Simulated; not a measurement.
A crystal relaxed with r2SCAN in a PAW code has space group R-3m:H (No. 166) and a = 5.634 Å, c = 26.096 Å.

```tsv
atom	site	x	y	z
Xx	6c	0.6667	0.3333	0.7180
Xx	6c	0.3333	0.6667	0.8751
Zn	3a	0.0000	0.0000	0.0000
P	6c	0.3333	0.6667	0.7508
```

With r2SCAN the valence top lies at F and the conduction bottom at Γ, 1.34 eV higher; the smallest vertical gap, at Γ, is 1.40 eV. HSE06 gives an indirect gap of 1.63 eV, from F to Γ; the least direct gap is 1.70 eV at Γ. Meshes: r2SCAN 6×6×6, HSE06 4×4×4. r2SCAN's ε∞ is 3.8 along x and y, 5.1 along z.

Question: Which element is Xx?
A. Cs
B. Na
C. K
D. Li

Answer: C. Xx is K: a 7-atom cell of K₄ZnP₂ started from a crystallographic database. K has 3 P at 3.36 Å and 3 Zn at 3.52 Å; K has 4 P at 3.24–3.42 Å; Zn has 2 P at 2.19 Å and 6 K at 3.52 Å; P has 1 Zn at 2.19 Å and 7 K at 3.24–3.42 Å.

(Simulation; spin polarisation is off.)

For a response run the program warns that the ground state's bands aren't all converged, so ε∞ carries an extra error.

Cost: 7 timed runs behind this (inputs of 7 atoms) took 9.3 s to 2.5 min of wall time each (median 48 s), on 2 threads of AMD EPYC 7R13 (Zen 3), plus one NVIDIA H100 GPU for 3 of the runs. The hosts were shared with other jobs. The program was a development build.
